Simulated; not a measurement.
Here are 2 structures of Zn2SnO4, each relaxed with r2SCAN. Calculated for a static, non-magnetic cell.

- database Fd-3m (14 atoms): space group Fd-3m (No. 227), cubic; conventional cell a = 8.639 Å, 11.51 Å³ an atom. Zn has 6 O at 2.10 Å; Sn has 4 O at 1.97 Å; O has 1 Sn at 1.97 Å and 3 Zn at 2.10 Å.
- database Imma (14 atoms): the symmetry is Imma (No. 74, orthorhombic); a = 5.994 Å, b = 6.235 Å, c = 8.676 Å in the conventional setting, 11.58 Å³ an atom. Zn has 4 O at 1.98–2.02 Å; Zn has 6 O at 2.09–2.16 Å; Sn has 6 O at 2.04–2.09 Å; O has 3 Zn at 1.98–2.09 Å and 1 Sn at 2.04 Å; O has 2 Zn at 2.02–2.16 Å and 2 Sn at 2.09 Å.

**Question.** Which is lowest in energy with r2SCAN, and by how much?

**Answer.** Among these cells the lowest with r2SCAN is database Imma (14 atoms), 98 meV an atom below the next, database Fd-3m (14 atoms). Other structures, not computed here, could lie lower.

**Question.** Does the order change among the functionals that relaxed these cells?

**Answer.** Not for the lowest cell. PBEsol, PBE agree on the lowest cell. PBEsol: database Fd-3m (14 atoms) 100, database Imma (14 atoms) 0 meV an atom. PBE: database Fd-3m (14 atoms) 98, database Imma (14 atoms) 0 meV an atom.

**Question.** What gaps does HSE06 give on these cells?

**Answer.** database Fd-3m (14 atoms): 2.31 d (Γ); database Imma (14 atoms): 2.82 d (Γ) (eV; d direct, i indirect).

**Question.** What gaps does PBE give on these cells?

**Answer.** database Fd-3m (14 atoms): 0.59 d (Γ); database Imma (14 atoms): 1.05 d (Γ) (eV; d direct, i indirect).

The runs are scalar-relativistic, without spin-orbit coupling.

The meshes of the hybrids are coarse, so their gaps aren't converged to the digits shown.

Run times: 14 timed runs behind this (inputs of 14 atoms) needed 5.4 s to 3.4 min of wall time each (median 21 s), on one NVIDIA H100 GPU, with 2 threads of AMD EPYC 7R13 (Zen 3). For example: PBE band structure (2 runs), 6.6 to 15 s each; r2SCAN single point (2 runs), 7.4 to 15 s each; PBEsol relaxation (2 runs), 5.4 to 27 s each; PBE relaxation (2 runs), 8.3 to 32 s each; r2SCAN relaxation (2 runs), 10 to 31 s each; HSE06 single point (2 runs), 83 s to 3.4 min each. Each time covers all that its run computed. The hosts were shared, and the program was a development build.
